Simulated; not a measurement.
LuOI (from a published structure), relaxed with r2SCAN+rVV10. The symmetry is P4/nmm (No. 129, tetragonal); conventional cell a = 3.843 Å, c = 9.152 Å, 22.52 Å³ an atom. Lu is surrounded by 4 O at 2.20 Å and 4 I at 3.30 Å; I is surrounded by 4 Lu at 3.30 Å; O is surrounded by 4 Lu at 2.20 Å.

3 runs of a plane-wave code on this cell differ in the functional (and in the settings that go with it). Levels are in eV from each run's valence top; v1 is the last filled band, c1 the first empty one.

Run A, mean stress +8.2 GPa (compression positive):
```
point     v5     v3     v1     c1     c2     c3
    Γ  -0.80  -0.80  -0.31  10.62  11.44  11.86
    X  -3.90  -1.93  -0.05  12.68  12.68  12.92
    M  -4.04  -3.14  -1.50  10.18  10.18  12.04
```

Run B, mean stress -3.7 GPa (compression positive):
```
point     v5     v3     v1    c1    c2    c3
    Γ  -0.61  -0.44  -0.17  3.11  3.53  4.27
    X  -2.26  -1.47  -0.06  4.72  4.72  4.82
    M  -1.87  -1.80  -1.10  3.08  3.08  4.46
```

Run C, mean stress +2.9 GPa (compression positive):
```
point     v5     v3     v1    c1    c2    c3
    Γ  -0.61  -0.43  -0.17  3.33  3.80  4.52
    X  -2.18  -1.45  -0.06  4.90  4.90  5.04
    M  -1.77  -1.74  -1.08  3.26  3.26  4.62
```

Task: Match the runs to LDA, PBE, Hartree-Fock.

Result: A is Hartree-Fock, B is LDA, C is PBE. In order of the gap: LDA 3.08, PBE 3.26, Hartree-Fock 10.18 eV.

No spin polarisation; the structure comes from an open crystallographic database, the properties from the calculation.

No spin-orbit coupling is included; it can move band edges with weight on the heavy atoms by tenths of an eV.

The program warns that its thresholds are loose for a hybrid's stress.

The meshes of the hybrids are coarse, so their gaps aren't converged to the digits shown.
